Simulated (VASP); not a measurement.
AlP, 2 atoms in the cell. The structure is cubic, space group F-43m (No. 216). The conventional cell has a = 5.451 Å, b = 5.451 Å, c = 5.451 Å, α = 90.00°, β = 90.00°, γ = 90.00°. P (site symmetry -43m) has 4 Al at 2.36 Å as nearest neighbours. Al (site symmetry -43m) has 4 P at 2.36 Å as nearest neighbours. 

```yaml
Program: VASP 6.6.1
Task: band structure
Functional: PBE0
Potentials_or_basis: VASP PAW PBE potentials, release 64 (P, Al)
Cutoff: 520 eV
k_mesh: 6 × 6 × 6
Occupations: gaussian, width 0.02 eV
Spin: no spin polarisation
Ladder: free
Grid_for_exact_exchange_PRECFOCK: Fast
Exchange_at_q_=_0: truncated
Further_INCAR_settings: ALGO = Normal; EDIFF = 1e-07; NBANDS = 11
```

Potentials or basis: VASP PAW PBE potentials, release 64 (P, Al).

Run with:

```bash
$ cat potpaw_PBE.64/P/POTCAR potpaw_PBE.64/Al/POTCAR > POTCAR
$ cp INCAR.step1 INCAR
$ mpirun -np 4 vasp_std > vasp.out
$ cp INCAR.step2 INCAR
$ mpirun -np 4 vasp_std > vasp.out
```

Hardware: 4 MPI ranks on Intel(R) Xeon(R) Platinum 8488C (Sapphire Rapids), on a shared host.

**Question.** Estimate the wall time of this run.

**Answer.** Run time: 3.4 min on 4 MPI ranks on Intel(R) Xeon(R) Platinum 8488C (Sapphire Rapids), with other jobs on the host, peak memory 0.24 GiB a rank. Counts: scf iterations 72, k points 16.
